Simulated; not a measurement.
Runs of the program on CuO. It takes space group Cc (No. 9, monoclinic). The conventional cell has a = 4.689 Å, b = 3.427 Å, c = 5.132 Å, α = 90.00°, β = 99.65°, γ = 90.00°. Around Cu (site symmetry 1) lie 4 O at 1.91 to 2.02 Å. O (site symmetry 1) is surrounded by 4 Cu at 1.91 to 2.02 Å.

| task | level | cell | k mesh | points for each segment of the path | mesh quality | gap on the mesh (eV) | pressure (GPa) | relaxed volume (Å³/atom) | largest force (eV/Å) |
| --- | --- | --- | --- | --- | --- | --- | --- | --- | --- |
| band structure | LDA | as given | 6 × 6 × 3 | 14 | coarse | none | -9.5 | - | 0.77 |
| band structure | HSE06 | as given | 6 × 6 × 3 | 4 | coarse | none | 0.0 | - | 0.68 |
| band structure | RPBE | as given | 6 × 6 × 3 | 14 | coarse | none | 11.3 | - | 0.77 |
| relaxation of cell and atoms | RPBE | relaxed | 10 × 10 × 5 | - | not flagged | none | 0.0 | 11.61 | - |
| band structure | BLYP | as given | 6 × 6 × 3 | 14 | coarse | none | 12.5 | - | (a) |
| relaxation of cell and atoms | PBEsol+D3(BJ) | relaxed | 10 × 10 × 5 | - | not flagged | none | 0.0 | (b) | - |
| single point | PBE0 | as given | 6 × 6 × 3 | - | coarse | none | -0.2 | - | 0.67 |
| band structure | PBEsol | as given | 6 × 6 × 3 | 14 | coarse | none | -2.6 | - | 0.73 |

Alike in all rows: potentials or basis built-in PAW; no spin polarisation; cutoff (eV) 420; smearing fermi-dirac 0.05 eV.

Estimate the missing entries.

(a) 0.76; (b) 10.43.

Caveats: some runs use coarse meshes; the run has no spin polarisation; the PAW data sets come from PBE, with cores solved anew for the run's functional, which leaves a small shift of forces and pressure; semilocal functionals often make such compounds metallic where correlation or magnetic order opens a gap, which also shifts bond lengths (some runs); the thresholds are loose for stress (some runs); the plane-wave basis is chosen anew once the cell has moved, so the energies of steps on either side of that aren't comparable (some runs); the volume moved by +14 % from the deposited cell, more than functionals usually miss (some runs); pairwise dispersion overbinds metals, which lowers pressure and volume (some runs).

A gap of «none» marks a metal or a gap under the smearing width.

Runs at the PBE level aren't shown here.

Cost: 8 timed runs behind this (inputs of 4 atoms) took 8 s to 5 min of wall time each (median 38 s), on 2 threads of Arm Neoverse V1. For example: PBEsol band structure, 8 s; RPBE band structure, 8.1 s; LDA band structure, 11 s; PBE0 single point, 65 s; PBEsol+D3(BJ) cell relaxation, 3.6 min; HSE06 band structure, 5 min. Launch command: `dft run input.yaml --threads 2 --pin off --max-ram 5632MiB --backend cpu --events-out ev --progress --plain --runs-dir out`. This isn't a like-for-like benchmark. The hosts were shared, so the times are rough. The program was a development build.
